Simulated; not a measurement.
**InTe (Fm-3m): a single-point run**

The task is a single-point run on InTe (Fm-3m). The structure is shown as the input types it.

Method: DFT PBE, scalar-relativistic, plane waves, PAW.

2 further runs of the same task are left out: 1 that didn't finish, 1 set aside as unsound or not needed.

## 1. The starting structure

The structure is cubic, space group Fm-3m (No. 225). Conventional cell: a = 6.283 Å, b = 6.283 Å, c = 6.283 Å, α = 90.00°, β = 90.00°, γ = 90.00°. Around In (site symmetry m-3m) lie 6 Te at 3.14 Å. Te (site symmetry m-3m) has 6 In at 3.14 Å as nearest neighbours.

As a file:

```cif
data_structure
_symmetry_space_group_name_H-M 'Fm-3m'
_symmetry_Int_Tables_number 225
_cell_length_a 6.2828
_cell_length_b 6.2828
_cell_length_c 6.2828
_cell_angle_alpha 90.000
_cell_angle_beta 90.000
_cell_angle_gamma 90.000
_cell_volume 248.00
loop_
_atom_site_label
_atom_site_type_symbol
_atom_site_symmetry_multiplicity
_atom_site_Wyckoff_symbol
_atom_site_fract_x
_atom_site_fract_y
_atom_site_fract_z
_atom_site_occupancy
In1 In 4 a 0.00000 0.00000 0.00000 1
Te1 Te 4 b 0.50000 0.00000 0.00000 1
```

## 2. The calculation

input.yaml

```yaml
crystal:
  lattice:
    - [0.0, 3.1413913789, 3.1413913789]
    - [3.1413913789, 0.0, 3.1413913789]
    - [3.1413913789, 3.1413913789, 0.0]
  atoms:
    - { symbol: In, position: [0.0, 0.0, 0.0] }
    - { symbol: Te, position: [0.5, 0.5, 0.5] }
basis:
  ecutwfc: 420
  ecutrho_ratio: 1
kpoints:
  mp_grid: { grid: [10, 10, 10] }
hamiltonian:
  xc: pbe
scf:
  occupations: { method: gaussian, width: 0.05 }
  max_iter: 60
output:
  forces: true
  stress: true
```

Run with:

```sh
> dft run input.yaml --threads 4 --pin off --max-ram 7168MiB --backend cpu --events-out ev --progress --plain --runs-dir out
```

Q: Will this input give a usable result? If not, why, and what should change?

The program finished normally, with warnings (cutoff below recommended). Its log warns: «basis.ecutrho_ratio = 1 (ecutrho = 420 eV) is below the records' recommended 1680 eV»

Look at the input: basis.ecutrho_ratio is 1. The grid or cutoff for the density and potential is too coarse for the wavefunction basis: a density holds Fourier components up to twice the waves' wavevector.

Run again and compare: set basis.ecutrho_ratio to 4.
